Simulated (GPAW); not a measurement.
Runs of GPAW 26.7.0 on SiNi3. The structure is cubic, space group Pm-3m (No. 221). The conventional cell has a = 3.542 Å, b = 3.542 Å, c = 3.542 Å, α = 90.00°, β = 90.00°, γ = 90.00°. Ni (site symmetry 4/mmm) is surrounded by 8 Ni at 2.50 Å and 4 Si at 2.50 Å. Si (site symmetry m-3m) has 12 Ni at 2.50 Å as nearest neighbours. 

| level | gap on the mesh (eV) | pressure (GPa) | moment (μB) | relaxed volume (Å³/atom) |
| --- | --- | --- | --- | --- |
| PBEsol+D3(BJ)+ATM | none | -0.2 | 0.00 | 10.28 |
| PBEsol+D4 | none | -0.2 | 0.00 | (a) |
| PBEsol+D3(BJ) | none | -0.3 | 0.00 | 10.21 |
| PBEsol+D3 | none | -0.3 | 0.00 | (b) |
| PBEsol | none | -0.1 | 0.00 | 10.50 |

Alike in all rows: task relaxation of cell and atoms; potentials or basis PAW data sets generated in the run's folder for this functional, pw; spin collinear, ferromagnetic start; cell relaxed; k mesh 6 × 6 × 6; cutoff (eV) 600; smearing fermi-dirac 0.05 eV.

Question: Fill in the values left out.

Answer: (a) 10.33; (b) 10.22.

Caveats: each step starts from the last one's moments, so a moment once lost doesn't come back; the stock nickel data set gives pressures a few GPa off other programs; the real-space grid changes only in steps as the cell moves; pairwise dispersion overbinds metals, which lowers pressure and volume (some runs).

A gap of «none» marks a metal or a gap under the smearing width.

Cost: 5 timed runs behind this (inputs of 4 atoms) took 3.2 to 3.4 min of wall time each (median 3.3 min), on one thread of Arm Neoverse V1. Of these: PBEsol cell relaxation, 3.2 min; PBEsol+D3 cell relaxation, 3.3 min; PBEsol+D3(BJ) cell relaxation, 3.3 min; PBEsol+D4 cell relaxation, 3.4 min. Each time covers all that its run computed. The hosts were shared with other jobs.
